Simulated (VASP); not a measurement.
SrC2 under changes of volume

One of the cells (18.484 Å³/atom); the others are scaled copies at fixed shape and fractional positions:

```xyz
3
Lattice="-2.0267 2.0267 3.3751 2.0267 -2.0267 3.3751 2.0267 2.0267 -3.3751" Properties=species:S:1:pos:R:3 pbc="T T T"
Sr    0.0000    0.0000    0.0000
C     0.0000    0.0000    4.0060
C     0.0000    0.0000    2.7441
```

```yaml
Program: VASP 6.6.1
Functional: PBEsol
Potentials_or_basis: VASP PAW PBE potentials, release 64 (Sr_sv, C)
Cutoff: 520 eV
k_mesh: 8 × 8 × 8
Occupations: gaussian, width 0.02 eV
Spin: no spin polarisation
```

```csv
volume (Å³/atom),energy over the lowest point (meV/atom),pressure (GPa),gap on the mesh (eV),largest force (eV/Å)
17.744,9.02,3.9,1.32,1.194
18.114,2.33,1.9,1.37,0.577
18.484,0.00,0.1,1.41,0.001
18.854,?,?,?,?
19.223,6.80,-3.0,1.48,1.055
```

What does the run at 18.854 Å³/atom give?

Energy over the lowest point 1.61 meV/atom; pressure -1.5 GPa; gap on the mesh 1.45 eV; largest force 0.544 eV/Å.

Worked out: A Birch-Murnaghan fit of order 2 (a polynomial in V^(-2/3)) to the other rows has its minimum at 18.51 Å³/atom with B0 = V·E''(V) = 85 GPa at fixed shape and positions, which overstates the stiffness. It gives 1.62 meV/atom at 18.854 Å³/atom, against the run's 1.61, and -dE/dV = -1.5 GPa, against -1.5. A straight line through the other rows of the gap, of slope 1.97 eV per unit of ln V, gives 1.44 eV, against the run's 1.45.

Energies are extrapolated to zero smearing.

Caveats: the PAW data sets were made with another functional, which shifts forces and pressure a little; the standard files for N, O and F lose accuracy on very short bonds (some runs).

A mesh can miss the band edges. Spin-orbit coupling on Sr is left out.

Run times: 5 timed runs behind this (PBEsol equation of state; inputs of 3 atoms) took 50 to 80 s of wall time each (median 64 s), on one MPI rank of Intel Xeon Platinum 8259CL (Skylake/Cascade Lake). Launch command: `mpirun -np 1 vasp_std > vasp.out`. The hosts were shared with other jobs, which can slow a run.
